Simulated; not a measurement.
Calculated with an electronic-structure code: SrIr2, relaxation

input.yaml:

```yaml
crystal:
  lattice:
    - [0.0, 3.90031235, 3.90031235]
    - [3.90031235, 0.0, 3.90031235]
    - [3.90031235, 3.90031235, 0.0]
  atoms:
    - { symbol: Sr, position: [0.0, 0.0, 0.0] }
    - { symbol: Sr, position: [0.25, 0.25, 0.25] }
    - { symbol: Ir, position: [0.625, 0.625, 0.625], spin: 1, spin_axis: [0.70711, 0.70711, 0.0] }
    - { symbol: Ir, position: [0.125, 0.625, 0.625], spin: -1, spin_axis: [0.70711, 0.70711, 0.0] }
    - { symbol: Ir, position: [0.625, 0.625, 0.125], spin: 1, spin_axis: [0.70711, 0.70711, 0.0] }
    - { symbol: Ir, position: [0.625, 0.125, 0.625], spin: -1, spin_axis: [0.70711, 0.70711, 0.0] }
  symmetry: { tolerance: 0.0003 }
kpoints:
  mp_grid: { grid: [6, 6, 6], shift: [0, 0, 0] }
magnetization:
  noncollinear: true
  spin_orbit: false
scf:
  occupations: { method: fermi_dirac }
  lower_state_search: "off"
hamiltonian:
  pseudopotentials: { kind: paw }
  xc: pbe
basis:
  ecutwfc: 420
  fft_grid_basis: typed
relax:
  max_steps: 60
  cell: { p_target: 0.0 }
  f_tol: 0.03
output:
  forces: true
  stress: true
  eigenvalues: true
  bader: true
  populations: true
  elf: true
  write_potential: true
  volumetric_format: npy
  dos:
    e_range: [-12, 8]
    de: 0.05
    projected: { site_lists: { Ir: [Ir], Sr: [Sr] } }
    method: { smearing: { sigma: 0.1, scheme: gaussian } }
  write_density: true
checkpoint:
  read: saved_state
```

The command:

```bash
dft run input.yaml --threads 2 --pin off --max-ram 3584MiB --backend cpu --events-out ev --progress --plain --runs-dir out
```

Origin of the cell: a database entry, scaled a little.

The smearing width isn't typed, so it takes its default of 0.1 eV.

The saved state is a converged single point of the same cell.

Output (shortened):

```
Pseudopotentials: kind: paw
Pseudopotential: Sr, paw, valence charge 10, recommended cutoff 420 eV (normal), Sr.paw
Pseudopotential: Ir, paw, valence charge 17, recommended cutoff 420 eV (normal), Ir.paw
Functional definition: PBE
  exchange = pbe_x(kappa = kappa, mu = beta*pi^2/3)
  correlation = pbe_c(beta = beta)
Crystal: 6 atoms, lattice volume = 118.667 Å³
Basis set: ecut = 420 eV, 2277 PW (Γ), exchange–correlation on 80×80×80 points (8 copies of the dense FFT grid, shifted against one another)
Bands: 106, of which v1, the nominal top of the filled ones, is band 88 counted from 1 (87 counted from 0)
Symmetry: 16 space group operations + 16 with time reversal
Moments: of one size on atoms that these operations exchange, one fixing the others by the rotation that the starting moments gave each, and all in one plane where the starting moments lie in […]
[… 7 lines left out …]
Starting moments: Σ|m| = 4 μB on 4 of 6 sites; this step starts from the density that it was given
Functional: x = pbe(κ = 0.804, μ = 0.219515), c = pbe(β = 0.066725)
SCF iter   1: F=—  HF=-54831.300344 eV  Δρ=5.07e-3  dr2=1.37e-2  dr2_m=1.00e-4  |M|=0.0 ∫|m|=2.45e-3 μB
SCF iter   2: F=—  HF=-54831.305794 eV  Δρ=3.39e-3  dr2=4.42e-3  dr2_m=4.97e-5  |M|=0.0 ∫|m|=1.84e-3 μB
SCF iter   3: F=—  HF=-54831.311526 eV  Δρ=1.11e-3  dr2=2.34e-4  dr2_m=2.47e-5  |M|=0.0 ∫|m|=1.36e-3 μB
SCF iter   4: F=—  HF=-54831.312534 eV  Δρ=1.50e-4  dr2=1.58e-5  dr2_m=1.23e-5  |M|=0.0 ∫|m|=1.02e-3 μB
SCF iter   5: F=—  HF=-54831.312965 eV  Δρ=1.06e-4  dr2=5.30e-6  dr2_m=6.09e-6  |M|=0.0 ∫|m|=7.73e-4 μB
SCF iter   6: F=—  HF=-54831.313004 eV  Δρ=7.46e-5  dr2=1.45e-7  dr2_m=3.03e-6  |M|=0.0 ∫|m|=5.94e-4 μB
[… 3 lines left out …]
SCF iter  10: F=—  HF=-54831.313038 eV  Δρ=1.86e-5  dr2=9.66e-11  dr2_m=1.88e-7  |M|=0.0 ∫|m|=2.26e-4 μB
SCF iter  11: F=-54831.313040 eV  HF=-54831.313039 eV  Δρ=1.32e-5  dr2=4.94e-11  dr2_m=9.43e-8  |M|=0.0 ∫|m|=1.82e-4 μB
SCF iter  12: F=-54831.313040 eV  HF=-54831.313040 eV  Δρ=9.34e-6  dr2=2.87e-12  dr2_m=4.74e-8  |M|=0.0 ∫|m|=1.48e-4 μB
SCF iter  13: F=-54831.313040 eV  HF=-54831.313040 eV  Δρ=6.64e-6  dr2=1.81e-12  dr2_m=2.40e-8  |M|=0.0 ∫|m|=1.21e-4 μB
SCF iter  14: F=-54831.313040 eV  HF=-54831.313040 eV  Δρ=5.40e-7  dr2=1.32e-13  dr2_m=1.59e-10  |M|=0.0 ∫|m|=4.09e-5 μB
SCF iter  15: F=-54831.313040 eV  HF=-54831.313040 eV  Δρ=2.76e-7  dr2=3.36e-14  dr2_m=4.14e-11  |M|=0.0 ∫|m|=2.18e-5 μB
relax step   1: F+E_penalty+E_count = -54831.313040 eV  Δ(F+E_penalty+E_count) = +0.000e0 eV  max|allowed force component| = 2.313e-18 eV/Å  Δτ_max = 0.0000 Å  P = -2.834 GPa  Ω = 118.667 Å³  (15 SCF iters, accepted)
relax step   2: F+E_penalty+E_count = -54831.277951 eV  Δ(F+E_penalty+E_count) = +3.509e-2 eV  max|allowed force component| = 0.0 eV/Å  Δτ_max = 0.0000 Å  P = +5.157 GPa  Ω = 112.552 Å³  ener […]
relax step   3: F+E_penalty+E_count = -54831.335036 eV  Δ(F+E_penalty+E_count) = -2.200e-2 eV  max|allowed force component| = 9.830e-18 eV/Å  Δτ_max = 0.0000 Å  P = -0.183 GPa  Ω = 116.423 Å³ […]
relax step   4: F+E_penalty+E_count = -54831.335153 eV  Δ(F+E_penalty+E_count) = -1.175e-4 eV  max|allowed force component| = 9.252e-18 eV/Å  Δτ_max = 0.0000 Å  P = -0.002 GPa  Ω = 116.279 Å³ […]
relax step   5: F+E_penalty+E_count = -54831.334484 eV  Δ(F+E_penalty+E_count) = +6.698e-4 eV  max|allowed force component| = 6.939e-18 eV/Å  Δτ_max = 0.0000 Å  P = +0.007 GPa  Ω = 116.279 Å³  stress off target by 6.71e-3 GPa […]
the starting moments were not kept: the SCF closed with an absolute magnetisation of 2.5e-6 μB, where they sum to 4 μB in size (4 sites). That is at most 0.1 of that sum. Measured as dr2_m me […]
SCF 5 converged in 5 iterations: F = -54831.334484 eV  dr2 = 2.31e-10
basis re-selected at this cell: Δ(F+E_penalty+E_count) = +6.698e-4 eV, ΔP = +0.009 GPa vs the last step (what re-selecting the basis moved, of the pressure what is left beyond the Pulay corre […]
SCF converged after 5 iterations
Stability not checked: this state was not tested for a lower state beside it, because this non-collinear magnet's GGA is evaluated by the locally collinear projection, under which the energy […]
Magnetization: |M| = 0.0000 μB,  M = (+0.0000, +0.0000, +0.0000) μB
Absolute magnetization: 0.0000 μB (∫|m|, with the PAW one-centre terms)
Moment direction: held on its axis by an average over the rotations of spin about it
  site 0: m = (-0.0000, -0.0000, +0.0000) μB, |m| = 0.0000 μB  (R = 1.33 Å)
  site 1: m = (-0.0000, -0.0000, +0.0000) μB, |m| = 0.0000 μB  (R = 1.33 Å)
  site 2: m = (+0.0000, +0.0000, +0.0000) μB, |m| = 0.0000 μB  (R = 1.13 Å)
  site 3: m = (-0.0000, -0.0000, +0.0000) μB, |m| = 0.0000 μB  (R = 1.13 Å)
  site 4: m = (+0.0000, +0.0000, +0.0000) μB, |m| = 0.0000 μB  (R = 1.13 Å)
  site 5: m = (-0.0000, -0.0000, +0.0000) μB, |m| = 0.0000 μB  (R = 1.13 Å)
Free energy (F): -54831.334484 eV
Harris-Foulkes:  -54831.334484 eV  (|F-HF|=1.31e-10)
Internal energy: -54831.128770 eV  (E = F + TS)
E sigma→0 (E₀):  -54831.231627 eV
Entropy (-TS):   -0.205713 eV (-34.286 meV/atom)
Fermi energy:    16.669590 eV
--- Per-component energies (eV) ---
  E_band       = -857.021165
  E_kinetic    = 2984.502658
  E_local      = -7798.195228  (includes V_loc(G=0)·N_el)
  E_nonlocal   = 700.886973
  E_hartree    = 2895.392915
  E_xc         = -1418.501585
  E_vxc        = -1524.285172  (∫ρ·V_xc dr)
  E_paw        = -42283.984362  (= ΣΔE_a)
  E_vpaw       = -1010.715905  (= ΣTr[D̂ρ^β])
  E_aug_tail   = 0.000227  (compensation charges beyond the density's cutoff)
  E_ewald      = -9911.230368
  E_smearing   = -0.205713  (= −TS)
  Σ components = -54831.334484   (vs F -54831.334484, Δ=0.00e0)
--- Forces (eV/Å), atoms counted from 1 ---
  atom   1  Sr     0.000000     0.000000    -0.000000
  atom   2  Sr    -0.000000     0.000000     0.000000
  atom   3  Ir    -0.000000     0.000000    -0.000000
  atom   4  Ir    -0.000000     0.000000     0.000000
  atom   5  Ir    -0.000000     0.000000     0.000000
  atom   6  Ir    -0.000000     0.000000     0.000000
  max |Σ_I F_I| component: 0.0 eV/Å
--- Stress (GPa, compression-positive) ---
        0.006706      -0.000000       0.000000
       -0.000000       0.006706       0.000000
        0.000000       0.000000       0.006705
  P = ⅓ Tr σ = 0.0067 GPa (0.067 kbar)
--- Relaxed structure (4 steps of the walk, 3 accepted, 1 SCFs on fresh bases) ---
  F+E_penalty+E_count = -54831.334484 eV   max|allowed force component| = 6.939e-18 eV/Å   (the final SCF, on the basis selected at the relaxed cell)
  cell:  # Å, volume = 116.2788 Å³
    - [0.0, 3.873976, 3.873976]
    - [3.873976, 0.0, 3.873976]
    - [3.873976, 3.873976, 0.0]
  atoms:
    - { symbol: Sr, position: [0.0, 0.0, 0.0] }
    - { symbol: Sr, position: [0.250000, 0.250000, 0.250000] }
    - { symbol: Ir, position: [0.625000, 0.625000, 0.625000] }
    - { symbol: Ir, position: [0.125000, 0.625000, 0.625] }
    - { symbol: Ir, position: [0.625000, 0.625000, 0.125000] }
    - { symbol: Ir, position: [0.625000, 0.125000, 0.625] }
--- Löwdin populations: 6 sites ---
  site symbol       q [e]
     0     Sr      8.5961
     1     Sr      8.5961
     2     Ir     17.3435
     3     Ir     17.3435
     4     Ir     17.3435
     5     Ir     17.3435
  spilling = 0.016293 (of n_electrons = 88.000000)
--- Bader charges: 6 sites ---
  site symbol  charge [e]  shift [e]  m_x [muB]  m_y [muB]  m_z [muB]
     0     Sr      1.2771     0.0000     0.0000     0.0000     0.0000
     1     Sr      1.2771     0.0000     0.0000     0.0000     0.0000
     2     Ir     -0.6386     0.0000     0.0000     0.0000     0.0000
     3     Ir     -0.6386     0.0000     0.0000     0.0000     0.0000
     4     Ir     -0.6386     0.0000     0.0000     0.0000     0.0000
     5     Ir     -0.6386     0.0000     0.0000     0.0000     0.0000
  estimated error of the sums over rays = 2.5e-4 e
```

Before:

Space group Fd-3m (No. 227); the run's cell has a = 5.516 Å, b = 5.516 Å, c = 5.516 Å, α = 60.00°, β = 60.00°, γ = 60.00°. Shortest distances: Ir–Ir 2.76 Å, Ir–Sr 3.23 Å, Sr–Sr 3.38 Å.

The relaxed structure.

Space group Fd-3m (No. 227); the run's cell has a = 5.479 Å, b = 5.479 Å, c = 5.479 Å, α = 60.00°, β = 60.00°, γ = 60.00°. Shortest distances: Ir–Ir 2.74 Å, Ir–Sr 3.21 Å, Sr–Sr 3.35 Å.

```
Free energy lowered by                                                                 : 3.6 meV/atom
Volume change                                                                          : -2.01 %
Final pressure                                                                         : 0.01 GPa
Relaxation steps listed                                                                : 5
Formation energy (elements under the same functional, gases as molecules, uncorrected) : -0.256 eV/atom
```

Caveats: a starting moment was lost; no moments, though an odd count or open d shells may carry them; no spin-orbit coupling, though heavy elements are present; the relaxation held the start's symmetry, so the end may be a saddle point.

Time: 7.1 min on 2 threads of Arm Neoverse V1, on a shared host, peak memory 1 GiB, from a saved density.
